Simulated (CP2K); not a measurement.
# C (C2/m) in CP2K: a series of runs

One crystal, C, is run at these levels: PBE, LDA, PBEsol, r2SCAN, TB-mBJ; tasks: band structure.

All numbers are computed with CP2K 2026.2; they aren't measurements. Logs are shortened: lines on timing, memory, paths and dates and some standing lists are left out, and cuts for length are marked.

## 1. Starting point

It takes space group C2/m (No. 12, monoclinic). The conventional cell has a = 4.255 Å, b = 2.457 Å, c = 3.765 Å, α = 90.00°, β = 111.49°, γ = 90.00°. Around C (site symmetry m) lie 3 C at 1.42 Å.

This is a stacking variant of graphite.

## 2. Band structure, PBE

The input, c_bands.inp:

```
&GLOBAL
  PROJECT c_bands
  RUN_TYPE ENERGY_FORCE
  PRINT_LEVEL LOW
&END GLOBAL
&FORCE_EVAL
  METHOD QS
  STRESS_TENSOR ANALYTICAL
  &DFT
    BASIS_SET_FILE_NAME BASIS_MOLOPT_UZH
    POTENTIAL_FILE_NAME POTENTIAL_UZH
    &MGRID
      CUTOFF 450
      REL_CUTOFF 60
      NGRIDS 4
    &END MGRID
    &QS
      METHOD GPW
      EPS_DEFAULT 1.0E-9
    &END QS
    &KPOINTS
      SCHEME MONKHORST-PACK 13 13 8
      GAMMA_CENTERED T
      SYMMETRY T
      SYMMETRY_BACKEND SPGLIB
    &END KPOINTS
    &SCF
      SCF_GUESS ATOMIC
      EPS_SCF 1.0E-6
      MAX_SCF 100
      ADDED_MOS 10
      CHOLESKY OFF
      EPS_EIGVAL 1.0E-7
      &DIAGONALIZATION ON
        ALGORITHM STANDARD
      &END DIAGONALIZATION
      &MIXING ON
        METHOD BROYDEN_MIXING
        ALPHA 0.4
        BETA 1.5
        NBUFFER 8
      &END MIXING
      &SMEAR ON
        METHOD FERMI_DIRAC
        ELECTRONIC_TEMPERATURE [K] 580.226
      &END SMEAR
    &END SCF
    &XC
      &XC_FUNCTIONAL PBE
      &END XC_FUNCTIONAL
    &END XC
    &PRINT
      &KPOINTS ON
      &END KPOINTS
      &MULLIKEN ON
      &END MULLIKEN
      &MO ON
        ENERGIES T
        OCCUPATION_NUMBERS T
        &EACH
          QS_SCF 0
        &END EACH
        ADD_LAST NUMERIC
      &END MO
      &BAND_STRUCTURE
        FILE_NAME bands.bs
        ADDED_MOS 2
        &KPOINT_SET
          UNITS B_VECTOR
          NPOINTS 6
          SPECIAL_POINT GAMMA 0.00000000 0.00000000 0.00000000
          SPECIAL_POINT Y 0.50000000 0.50000000 -1.00000000
          SPECIAL_POINT F 0.41231949 0.41231949 -1.11902665
          SPECIAL_POINT L 0.50000000 0.50000000 -0.50000000
          SPECIAL_POINT I 0.69359330 0.30640670 -0.50000000
        &END KPOINT_SET
        &KPOINT_SET
          UNITS B_VECTOR
          NPOINTS 6
          SPECIAL_POINT I1 0.30640670 -0.30640670 0.50000000
          SPECIAL_POINT Z 0.00000000 0.00000000 0.50000000
          SPECIAL_POINT F1 0.58768051 0.58768051 0.11902665
        &END KPOINT_SET
        &KPOINT_SET
          UNITS B_VECTOR
          NPOINTS 6
          SPECIAL_POINT Y 0.50000000 0.50000000 -1.00000000
          SPECIAL_POINT X1 0.61048975 0.38951025 -1.00000000
        &END KPOINT_SET
        &KPOINT_SET
          UNITS B_VECTOR
          NPOINTS 6
          SPECIAL_POINT X 0.38951025 -0.38951025 0.00000000
          SPECIAL_POINT GAMMA 0.00000000 0.00000000 0.00000000
          SPECIAL_POINT N 0.50000000 0.00000000 -0.50000000
        &END KPOINT_SET
        &KPOINT_SET
          UNITS B_VECTOR
          NPOINTS 6
          SPECIAL_POINT M 0.50000000 0.00000000 0.00000000
          SPECIAL_POINT GAMMA 0.00000000 0.00000000 0.00000000
        &END KPOINT_SET
      &END BAND_STRUCTURE
    &END PRINT
  &END DFT
  &SUBSYS
    &CELL
      ABC 2.4564546488 2.4564546489 3.7645254158
      ALPHA_BETA_GAMMA 108.4966300884 108.4966300884 60.0029688682
      PERIODIC XYZ
    &END CELL
    &COORD
      SCALED
      C   0.1666444700 0.1666444700 0.9999069600
      C   0.8333555300 0.8333555300 0.0000930400
    &END COORD
    &KIND C
      BASIS_SET TZVP-MOLOPT-PBE-GTH-q4
      POTENTIAL GTH-PBE-q4
    &END KIND
    &PRINT
      &ATOMIC_COORDINATES ON
      &END ATOMIC_COORDINATES
      &CELL ON
      &END CELL
    &END PRINT
  &END SUBSYS
  &PRINT
    &FORCES ON
    &END FORCES
    &STRESS_TENSOR ON
    &END STRESS_TENSOR
  &END PRINT
&END FORCE_EVAL
```

Potentials or basis: POTENTIAL_UZH C GTH-PBE-q4; TZVP-MOLOPT-PBE-GTH basis.

The run is started by

```sh
> OMP_NUM_THREADS=1 cp2k.psmp -i c_bands.inp -o c_bands.out
```

c_bands.out:

```text

 CP2K| version string:                                       CP2K version 2026.2
 CP2K| Input file name                                               c_bands.inp

 GLOBAL| Force Environment number                                              1
 GLOBAL| Basis set file name                                    BASIS_MOLOPT_UZH
 GLOBAL| Potential file name                                       POTENTIAL_UZH
 GLOBAL| MM Potential file name                                     MM_POTENTIAL
 GLOBAL| Coordinate file name                                      __STD_INPUT__
 GLOBAL| Method name                                                        CP2K
 GLOBAL| Project name                                                    c_bands
 GLOBAL| Run type                                                   ENERGY_FORCE
 GLOBAL| FFT library                                                       FFTW3
[... 6 lines left out ...]
 GLOBAL| Total number of message passing processes                             1
 GLOBAL| Number of threads for this process                                    1
 GLOBAL| CPU model name                          AMD EPYC 7R43 64-Core Processor

 CELL| Volume [angstrom^3]:                                            18.305441
 CELL| Vector a [angstrom]:       2.456     0.000     0.000   |a| =     2.456455
 CELL| Vector b [angstrom]:       1.228     2.127     0.000   |b| =     2.456455
 CELL| Vector c [angstrom]:      -1.194    -0.690     3.503   |c| =     3.764525
 CELL| Angle (b,c), alpha [degree]:                                   108.496630
 CELL| Angle (a,c), beta  [degree]:                                   108.496630
 CELL| Angle (a,b), gamma [degree]:                                    60.002969
 CELL| Numerically orthorhombic:                                              NO
 CELL| Periodicity                                                           XYZ

 CELL_REF| Volume [angstrom^3]:                                        18.305441
 CELL_REF| Vector a [angstrom     2.456     0.000     0.000   |a| =     2.456455
 CELL_REF| Vector b [angstrom     1.228     2.127     0.000   |b| =     2.456455
 CELL_REF| Vector c [angstrom    -1.194    -0.690     3.503   |c| =     3.764525
 CELL_REF| Angle (b,c), alpha [degree]:                               108.496630
 CELL_REF| Angle (a,c), beta  [degree]:                               108.496630
 CELL_REF| Angle (a,b), gamma [degree]:                                60.002969
 CELL_REF| Numerically orthorhombic:                                          NO
 CELL_REF| Periodicity                                                       XYZ
[... 9 lines left out ...]
 TOTAL NUMBERS AND MAXIMUM NUMBERS

  Total number of            - Atomic kinds:                                   1
                             - Atoms:                                          2
                             - Shell sets:                                     2
                             - Shells:                                        14
                             - Primitive Cartesian functions:                 10
                             - Cartesian basis functions:                     36
                             - Spherical basis functions:                     34

  Maximum angular momentum of- Orbital basis functions:                        2
                             - Local part of the GTH pseudopotential:          2
                             - Non-local part of the GTH pseudopotential:      0

 MODULE QUICKSTEP: ATOMIC COORDINATES IN ANGSTROM

   Atom Kind Element         X             Y             Z       Z(eff)     Mass
      1    1 C     6     -0.580167     -0.334980      3.502504   4.0000  12.0107
      2    1 C     6      3.070447      1.772830      0.000326   4.0000  12.0107

 SCF PARAMETERS         Density guess:                                    ATOMIC
[... 9 lines left out ...]
                        --------------------------------------------------------
                        level_shift [a.u.]:                             0.000000
                        added MOs                                        10    0
                        --------------------------------------------------------
                        Mixing method:                            BROYDEN_MIXING
                                                charge density mixing in g-space
                        --------------------------------------------------------
                        Smear method:                                FERMI_DIRAC
                        Electronic temperature [K]:                        580.2
                        Electronic temperature [a.u.]:                  1.84E-03
                        Accuracy threshold:                             1.00E-10
[... 81 lines left out ...]
    10 Broy./Diag. 0.40E+00    3.7     0.00002663       -11.3883537925  1.72E-04
    11 Broy./Diag. 0.40E+00    3.7     0.00000598       -11.3883771687 -2.34E-05
    12 Broy./Diag. 0.40E+00    3.7     0.00000393       -11.3883868498 -9.68E-06
    13 Broy./Diag. 0.40E+00    3.5     0.00000082       -11.3883864310  4.19E-07

  *** SCF run converged in    13 steps ***

  Electronic density on regular grids:         -7.9999999967        0.0000000033
  Core density on regular grids:                7.9999999939       -0.0000000061
  Total charge density on r-space grids:       -0.0000000028
  Total charge density g-space grids:          -0.0000000028

  Overlap energy of the core charge distribution:               0.00000038902515
  Self energy of the core charge distribution:                -26.66343361667065
  Core Hamiltonian energy:                                      8.40071054980772
  Hartree energy:                                              10.38585808206558
  Exchange-correlation energy:                                 -3.51152179850803
  Electronic entropic energy:                                  -0.00000003668961
  Fermi energy:                                                 0.20013238635269

  Total energy:                                               -11.38838643097053
  Total energy (extrapolated to T->0):                        -11.38838641262572

 MO| EIGENVALUES AND OCCUPATION NUMBERS FOR K POINT 1
 MO|
 MO|  Index      Eigenvalue [a.u.]        Eigenvalue [eV]             Occupation
 MO|      1              -0.347360              -9.452142               2.000000
 MO|      2              -0.277946              -7.563304               2.000000
 MO|      3              -0.042256              -1.149853               2.000000
 MO|      4               0.098603               2.683131               2.000000
 MO|      5               0.285495               7.768701               0.000000
 MO|      6               0.498022              13.551871               0.000000
 MO|      7               0.677492              18.435496               0.000000
 MO|      8               0.691230              18.809327               0.000000
 MO|      9               0.933866              25.411791               0.000000
 MO|     10               0.977779              26.606709               0.000000
 MO|     11               1.091133              29.691228               0.000000
 MO|     12               1.270181              34.563390               0.000000
 MO|     13               1.277456              34.761336               0.000000
[... 263 lines left out ...]
 MO|      4               0.105350               2.866719               2.000000
 MO|      5               0.289490               7.877421               0.000000
 MO|      6               0.519996              14.149798               0.000000
 MO|      7               0.576187              15.678832               0.000000
 MO|      8               0.800065              21.770883               0.000000
 MO|      9               0.876787              23.858589               0.000000
 MO|     10               0.970364              26.404958               0.000000
 MO|     11               1.112893              30.283354               0.000000
 MO|     12               1.251918              34.066425               0.000000
 MO|     13               1.293093              35.186859               0.000000
 MO|     14               1.542100              41.962664               0.000000
 MO| Sum:                                                               8.000000
 MO| E(Fermi):            0.200132 a.u.          5.445879 eV
 MO| Band gap:            0.184140 a.u.          5.010702 eV

 [... the levels of further k-points ...]

 !-----------------------------------------------------------------------------!
                     Mulliken Population Analysis

 #  Atom  Element  Kind  Atomic population                           Net charge
       1     C        1          4.000000                             -0.000000
       2     C        1          4.000000                             -0.000000
 # Total charge                              8.000000                 -0.000000

 !-----------------------------------------------------------------------------!

 KPOINTS| Band Structure Calculation
 KPOINTS| Number of k-point sets                                               5
 KPOINTS| Number of added MOs/bands                                            2
 KPOINTS| Number of k-points in set    1                                      25
 KPOINTS| In units of b-vector [2pi/Bohr]
 KPOINTS| Special point     1       GAMMA     0.000000     0.000000     0.000000
 KPOINTS| Special point     2           Y     0.500000     0.500000    -1.000000
 KPOINTS| Special point     3           F     0.412319     0.412319    -1.119027
 KPOINTS| Special point     4           L     0.500000     0.500000    -0.500000
 KPOINTS| Special point     5           I     0.693593     0.306407    -0.500000
 KPOINTS| Number of k-points in set    2                                      13
 KPOINTS| In units of b-vector [2pi/Bohr]
 KPOINTS| Special point     1          I1     0.306407    -0.306407     0.500000
 KPOINTS| Special point     2           Z     0.000000     0.000000     0.500000
 KPOINTS| Special point     3          F1     0.587681     0.587681     0.119027
 KPOINTS| Number of k-points in set    3                                       7
 KPOINTS| In units of b-vector [2pi/Bohr]
 KPOINTS| Special point     1           Y     0.500000     0.500000    -1.000000
 KPOINTS| Special point     2          X1     0.610490     0.389510    -1.000000
 KPOINTS| Number of k-points in set    4                                      13
 KPOINTS| In units of b-vector [2pi/Bohr]
 KPOINTS| Special point     1           X     0.389510    -0.389510     0.000000
 KPOINTS| Special point     2       GAMMA     0.000000     0.000000     0.000000
 KPOINTS| Special point     3           N     0.500000     0.000000    -0.500000
 KPOINTS| Number of k-points in set    5                                       7
 KPOINTS| In units of b-vector [2pi/Bohr]
 KPOINTS| Special point     1           M     0.500000     0.000000     0.000000
 KPOINTS| Special point     2       GAMMA     0.000000     0.000000     0.000000

 ENERGY| Total FORCE_EVAL ( QS ) energy [hartree]            -11.388385947682293

 FORCES| Atomic forces [hartree/bohr]
 FORCES|   Atom     x               y               z               |f|
 FORCES|      1 -3.25256927E-05 -1.88055961E-05  6.12416448E-05   7.18478266E-05
 FORCES|      2  3.25256927E-05  1.88055961E-05 -6.12416448E-05   7.18478265E-05
 FORCES| Sum    -2.70301766E-15 -7.58805995E-17  1.16987583E-14
 FORCES| Total atomic force                                       1.20072065E-14

 STRESS| Analytical stress tensor [bar]
 STRESS|                        x                   y                   z
 STRESS|      x        6.21549238821E+04   3.06843228401E+02  -2.47407030212E+02
 STRESS|      y        3.06843228401E+02   6.18003274400E+04  -1.42698569141E+02
 STRESS|      z       -2.47407030212E+02  -1.42698569141E+02   2.25036940604E+04
 STRESS| 1/3 Trace                                             4.88196484608E+04
 STRESS| Determinant                                           8.64339235981E+13

 STRESS| Eigenvectors and eigenvalues of the analytical stress tensor [bar]
 STRESS|                        1                   2                   3
 STRESS| Eigenvalues   2.25016460469E+04   6.16232424985E+04   6.23340568371E+04
 STRESS|      x           0.006211375352     -0.499848867029      0.866090369965
 STRESS|      y           0.003582537051      0.866112642863      0.499836028415
 STRESS|      z           0.999974291792      0.000001868347     -0.007170477808
```

Run time: 54 s. Hardware: 1 thread of AMD EPYC 7R43 (Zen 3), shared host; peak memory 0.28 GiB.

Results:

| Item | Value |
| --- | --- |
| Free energy | -309.8937 eV |
| Pressure | 4.9 GPa |
| Largest force | 0.004 eV/Å |
| Band gap along the path | 0.02 eV, direct |

Forces in eV/Å, atoms in the order of the input:
```
C   -0.002 -0.001  0.003
C    0.002  0.001 -0.003
```

Levels at the corners of the path, in eV from the valence-band top:
```tsv
point	band 2	band 3	band 4	band 5	band 6	band 7
Γ	-6.91	-3.17	-3.16	5.26	8.50	8.50
Y	-13.42	-6.63	-2.67	1.45	7.98	13.51
F	-11.75	-6.44	-3.07	2.58	8.12	10.41
L	-13.47	-6.59	-2.17	1.95	8.15	12.50
I	-12.20	-10.52	-1.23	1.02	12.99	13.66
I1	-12.20	-10.52	-1.23	1.02	12.99	13.66
Z	-8.47	-3.18	-3.18	8.47	8.48	9.72
F1	-11.75	-6.44	-3.07	2.58	8.12	10.41
Y	-13.42	-6.63	-2.67	1.45	7.98	13.51
X1	-12.75	-9.46	-1.60	1.15	11.57	12.87
X	-12.75	-9.46	-1.60	1.15	11.57	12.87
Γ	-6.91	-3.17	-3.16	5.26	8.50	8.50
N	-13.42	-6.63	-2.71	1.40	7.99	13.60
M	-13.48	-6.59	-2.13	2.01	8.16	12.41
Γ	-6.91	-3.17	-3.16	5.26	8.50	8.50
```

Caveat: this functional lacks dispersion, which binds the layers, so the pressure and a relaxed spacing across them are unreliable; the basis of atomic orbitals isn't converged, which shifts pressures, moduli and gaps.

(Part 1 of 3 ends here.)
